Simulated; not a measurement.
Telling polymorphs of In5AgTe8 apart by 115In

Computed with an electronic-structure code: DFT, PBE, plane waves and PAW, scalar-relativistic, 420 eV cutoff. Q(115In) = 772.0 mb, I = 9/2. The cells come from the Materials Project (computed, not necessarily observed phases), with the atoms as given. Forces reach 0.2 eV/Å in them. Spin–orbit coupling is left out.

(1) Rank the structures by their largest 115In |C_Q|, smallest first.
A.
In5AgTe8
Space group C2 (No. 5); a = 8.9611, b = 12.5756, c = 8.9648 Å, β = 90.24°.

| site | Wyckoff | site symmetry | x | y | z |
| --- | --- | --- | --- | --- | --- |
| In1 | 2a | 2 | 0.5000 | 0.9888 | 0.0000 |
| In2 | 2b | 2 | 0.5000 | 0.5112 | 0.5000 |
| In3 | 2b | 2 | 0.5000 | 0.9986 | 0.5000 |
| In4 | 4c | 1 | 0.2632 | 0.7495 | 0.7541 |
| Ag | 2a | 2 | 0.5000 | 0.5016 | 0.0000 |
| Te7 | 4c | 1 | 0.7557 | 0.8646 | 0.9807 |
| Te8 | 4c | 1 | 0.2456 | 0.8656 | 0.4783 |
| Te11 | 4c | 1 | 0.4716 | 0.6354 | 0.2462 |
| Te12 | 4c | 1 | 0.4844 | 0.1348 | 0.7518 |
B.
In5AgTe8
Space group P-42m (No. 111); a = 6.2882, c = 12.7753 Å.

```
site  Wyckoff  site symmetry       x       y       z
 In1       4m            2..  0.0000  0.5000  0.2557
 In4       1d           -42m  0.5000  0.5000  0.0000
  Ag       1c           -42m  0.0000  0.0000  0.5000
 Te7       4n            ..m  0.7311  0.2689  0.3859
 Te8       4n            ..m  0.2272  0.7728  0.8862
```

Answers

(1) B (110 MHz), A (126 MHz).

In In5AgTe8 (C2), In5AgTe8 (P-42m) small gradients can still move by 0.1 × 10²¹ V/m² or more with the k-mesh.

Cost: of two timed runs behind this (inputs of 14 atoms), the shorter needed 87 s of wall time and the longer 2.6 min, on one thread of Arm Neoverse V1 or Intel Xeon 6975P-C (Granite Rapids). Launch command: `dft run input.yaml --threads 1 --pin off --max-ram 2560MiB --backend cpu --events-out ev --progress --plain --runs-dir out`. The hosts were shared, so the times are rough. The program was a development build.
